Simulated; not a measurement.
## SrZn2: energy from the work of forces and stress

```
Sr Zn
1.0
    -2.38950    3.89750    3.91000
     2.38950   -3.89750    3.91000
     2.38950    3.89750   -3.91000
Sr Zn
2 4
Direct
  0.30200 0.05200 0.25000
  0.69800 0.94800 0.75000
  0.27400 0.33500 0.93900
  0.89600 0.33500 0.56100
  0.72600 0.66500 0.06100
  0.10400 0.66500 0.43900
```

Theory: DFT PBEsol, scalar-relativistic, plane waves, PAW.

Cutoff 420 eV; k points 10×10×10 on the computed 6-atom cell (Γ-centred); Gaussian smearing, width 0.10 eV; no spin polarisation.

At the start the stress (GPa, compression positive, xx yy zz yz xz xy) is -2.84 -2.37 -2.60 0.00 0.00 0.00 and the forces (eV/Å) are Sr1 (0.00, 0.00, -0.18); Sr2 (0.00, 0.00, 0.18); Zn3 (0.00, -0.10, 0.00); Zn4 (0.00, 0.10, 0.00); Zn5 (0.00, 0.10, 0.00); Zn6 (0.00, -0.10, 0.00). Each variant moves atoms by u and then strains the cell by ε, so an atom ends at (r + u)(1 + ε); shears are tensor components, each standing twice in ε. The starting volume is 145.66 Å³.

Variant 1: strain (xx yy zz yz xz xy, %) -1.05 8.70 0.45 0.00 0.00 0.00, moves (Å) Sr1 (0.000, -0.142, -0.079); Sr2 (0.000, -0.142, 0.079); Zn3 (0.000, 0.085, 0.161); Zn4 (0.000, 0.057, 0.068); Zn5 (0.000, 0.057, -0.068); Zn6 (0.000, 0.085, -0.161). There the stress is -2.43 -4.67 -3.19 0.00 0.00 0.00 GPa and the forces (eV/Å) are Sr1 (0.00, 0.35, -0.05); Sr2 (0.00, 0.35, 0.05); Zn3 (0.00, -0.15, -0.42); Zn4 (0.00, -0.20, -0.43); Zn5 (0.00, -0.20, 0.43); Zn6 (0.00, -0.15, 0.42).

Variant 2: strain (xx yy zz yz xz xy, %) 10.06 -1.29 5.35 0.00 0.00 0.00, moves (Å) Sr1 (0.000, 0.000, -0.014); Sr2 (0.000, 0.000, 0.014); Zn3 (0.000, -0.077, 0.095); Zn4 (0.000, 0.077, 0.095); Zn5 (0.000, 0.077, -0.095); Zn6 (0.000, -0.077, -0.095). There the stress is -6.54 -3.56 -5.85 0.00 0.00 0.00 GPa and the forces (eV/Å) are Sr1 (0.00, 0.00, -0.07); Sr2 (0.00, 0.00, 0.07); Zn3 (0.00, -0.03, -0.06); Zn4 (0.00, 0.03, -0.06); Zn5 (0.00, 0.03, 0.06); Zn6 (0.00, -0.03, 0.06).

Variant 3: strain (xx yy zz yz xz xy, %) 0.35 1.84 0.33 -0.26 0.00 0.00, moves (Å) Sr1 (0.000, 0.014, -0.008); Sr2 (0.000, -0.014, 0.008); Zn3 (0.000, 0.045, -0.011); Zn4 (0.000, 0.015, 0.008); Zn5 (0.000, -0.045, 0.011); Zn6 (0.000, -0.015, -0.008). There the stress is -3.36 -3.24 -3.13 0.03 0.00 0.00 GPa and the forces (eV/Å) are Sr1 (0.00, -0.02, -0.22); Sr2 (0.00, 0.02, 0.22); Zn3 (0.00, -0.16, 0.01); Zn4 (0.00, 0.02, -0.03); Zn5 (0.00, 0.16, -0.01); Zn6 (0.00, -0.02, 0.03).

Variant 4: strain (xx yy zz yz xz xy, %) -3.58 -0.60 -0.55 0.00 0.00 -0.53, moves (Å) Sr1 (0.000, 0.000, -0.279); Sr2 (0.000, 0.000, 0.279); Zn3 (0.062, -0.156, -0.164); Zn4 (-0.062, 0.156, -0.164); Zn5 (-0.062, 0.156, 0.164); Zn6 (0.062, -0.156, 0.164). There the stress is 2.79 1.99 5.62 0.00 0.00 -0.30 GPa and the forces (eV/Å) are Sr1 (0.00, 0.00, 1.84); Sr2 (0.00, 0.00, -1.84); Zn3 (-0.11, 0.82, 0.65); Zn4 (0.11, -0.82, 0.65); Zn5 (0.11, -0.82, -0.65); Zn6 (-0.11, 0.82, -0.65).

Q: Estimate each change of free energy from forces and stresses by the trapezoid rule along the path (r + tu)(1 + tε), t from 0 to 1, and compare with the computed change.

A: The derivative of the energy along the path is −F·u(1 + tε) for the atoms and −V σ(1 + tε)⁻¹ : ε for the cell, with F, σ and V taken at t (σ positive in compression; 1 eV/Å³ = 160.2 GPa). Averaging t = 0 and t = 1 gives, in meV per atom:
```tsv
variant	work on atoms	work on cell	sum	computed
1	27.1	43.8	70.9	75.9
2	-2.2	103.4	101.2	111.3
3	1.3	10.9	12.2	12.2
4	150.9	0.5	151.4	119.9
```

The rule is exact for a quadratic energy surface and overshoots a term ct³ by c/2, so the difference between the last two columns measures the net anharmonic part along the path (terms of opposite sign can cancel, and the finite basis adds a little): 0 to 26 % here. The largest difference belongs to a path far outside the harmonic range.

Cost: 5 timed runs behind this (PBEsol single point; inputs of 6 atoms) needed 61 s to 1.8 min of wall time each (median 82 s), on one thread (processor not recorded). The program was a development build.
